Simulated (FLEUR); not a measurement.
EuS: equation of state with PBE

**Experimental background.**

From “Crystal-field mediated electronic transitions of EuS up to 35 GPa”, 2022, pmc:8786971, for a bulk crystal of EuS: bulk modulus 61.5 ± 0.5 GPa.

The system is EuS.

```xyz
2
Lattice="0.0000 2.9785 2.9785 2.9785 0.0000 2.9785 2.9785 2.9785 0.0000" Properties=species:S:1:pos:R:3 pbc="T T T"
Eu    0.0000    0.0000    0.0000
S     2.9785    2.9785    2.9785
```

```
Program                  : FLEUR MaX-R8.1 (later development tree)
Task                     : equation of state
Functional               : PBE
Potentials or basis      : all-electron
Basis                    : FLAPW
Kmax                     : 4.52 1/bohr
k mesh                   : 8 × 8 × 8
Occupations              : fermi-dirac, width 0.05 eV
Spin                     : collinear spin, program default start
Gmax                     : 14 1/bohr
Muffin-tin radii         : Eu 2.66, S 2.17 bohr
lmax                     : Eu 11, S 9
Local orbitals a species : Eu 5, S 4
```

| Property | Result |
| --- | --- |
| Equilibrium volume | 25.09 Å³/atom |
| Bulk modulus | 51 GPa |
| Pressure derivative of the bulk modulus | 4.3 |

Energy against volume, from the lowest point:
```
volume (Å³/atom)  energy (meV/atom)
          24.838               0.00
          25.367               0.07
          25.895               3.50
          26.424               9.95
          26.952              19.09
          27.481              30.63
          28.009              44.34
```

Against the measured bulk modulus of EuS, 61.5 GPa (quoted in “Crystal-field mediated electronic transitions of EuS up to 35 GPa”, 2022, pmc:8786971), the calculated 51 GPa is off by -16.5 %. The fit is for a static lattice scaled at fixed shape and fixed fractional positions.

Caveat: without U or exact exchange the f levels are misplaced, which can close gaps and shift moments and volumes. The state reached can hang on the start; a lower one may exist.
